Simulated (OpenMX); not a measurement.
**MgTe: single point with PBE**

Crystal: MgTe.

```
CELL_PARAMETERS angstrom
0.00000 3.23200 3.23200
3.23200 0.00000 3.23200
3.23200 3.23200 0.00000
ATOMIC_POSITIONS crystal
Te 0.25492 0.24451 0.24030
Mg 0.00808 0.98739 0.99791
```

The cell comes from a database or a generator and needn't be the stable form of this composition.

The cell isn't the ideal one: atoms moved at random, drawn with an rms of 0.05 Å.

```yaml
Program: OpenMX 3.8.5
Task: single point
Functional: PBE
Potentials_or_basis: OpenMX 2013 PBE set, Te7.0-s3p2d2f1, Mg7.0-s3p2d1, grid cutoff 160 Ry
k_mesh: 7 × 7 × 7
Occupations: fermi-dirac, width 0.05 eV
Spin: no spin polarisation
Mixing_scheme: rmm-diisk
SCF_threshold: 1e-08 Ha
Solver: band
Max_SCF_cycles: 100
```

```
Pressure               : 2.6 GPa
Band gap on the k mesh : 2.61 eV, direct
Mulliken charges       : Te -0.33; Mg +0.33 e
```

Levels at points of the mesh, in eV from the valence-band top:
```tsv
k point	band 9	band 10	band 11	band 12	band 13	band 14	band 15	band 16
(0.00, 0.00, 0.00)	-10.27	-0.09	-0.03	0.00	2.61	5.49	5.50	5.53
```

Wall time 31 s on 1 thread of Arm Neoverse V1, on a shared host, peak memory 0.28 GiB.

Caveat: Mulliken charges move with the basis; the real-space grid is coarse for these elements, which adds noise of up to some 20 meV/atom to energies and shifts forces, pressures and volumes; the real-space grid is too coarse here: the forces don't sum to zero and aren't listed, and the energy moves when atoms move against the grid; spin-orbit coupling is left out, which moves the levels of the heavy elements; an odd mesh through Γ misses points on the zone boundary, where band edges often lie; the basis of atomic orbitals isn't converged, which shifts pressures, moduli and gaps.
